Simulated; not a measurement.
Ca2Sn: Electrostatic potentials at the Ca nuclei

Cell: a Materials Project structure (computed, not necessarily an observed phase), atoms as given.

```cif
data_Ca2Sn
_symmetry_space_group_name_H-M 'Pnma'
_symmetry_Int_Tables_number 62
_cell_length_a 7.9440
_cell_length_b 5.0668
_cell_length_c 9.5603
_cell_angle_alpha 90.000
_cell_angle_beta 90.000
_cell_angle_gamma 90.000
loop_
_atom_site_label
_atom_site_type_symbol
_atom_site_symmetry_multiplicity
_atom_site_Wyckoff_symbol
_atom_site_fract_x
_atom_site_fract_y
_atom_site_fract_z
Ca1 Ca 4 c 0.8435 0.7500 0.4296
Ca5 Ca 4 c 0.9773 0.7500 0.8171
Sn Sn 4 c 0.2495 0.7500 0.3907
```

One atom of each set is listed.

Level of theory: DFT, r2SCAN, plane waves and PAW, scalar-relativistic, 500 eV cutoff, Γ-centred 4×7×4 k-points, Fermi–Dirac smearing 0.05 eV.

The potential at a nucleus is that of all electrons and the other nuclei. A higher potential binds the core electrons more strongly, so differences between sites of one element are the initial-state part of core-level shifts.

**Question.** Rank the Ca sites by the potential at the nucleus, lowest first, and give each against the lowest.
A. Ca5: 5 Sn at 3.33–3.69 Å, 6 Ca at 3.74–3.85 Å; also 4 Ca at 4.17–4.33 Å
B. Ca1: 4 Sn at 3.15–3.25 Å, 8 Ca at 3.74–3.85 Å

**Answer.** B (0.00 V), A (0.62 V).

Run time: the run behind this (12 atoms in its input) took 3.6 min on one thread of Arm Neoverse V1. Command: `dft run input.yaml --threads 1 --pin off --max-ram 2560MiB --backend cpu --events-out ev --progress --plain --runs-dir out`. The host was shared, and the program was a development build.
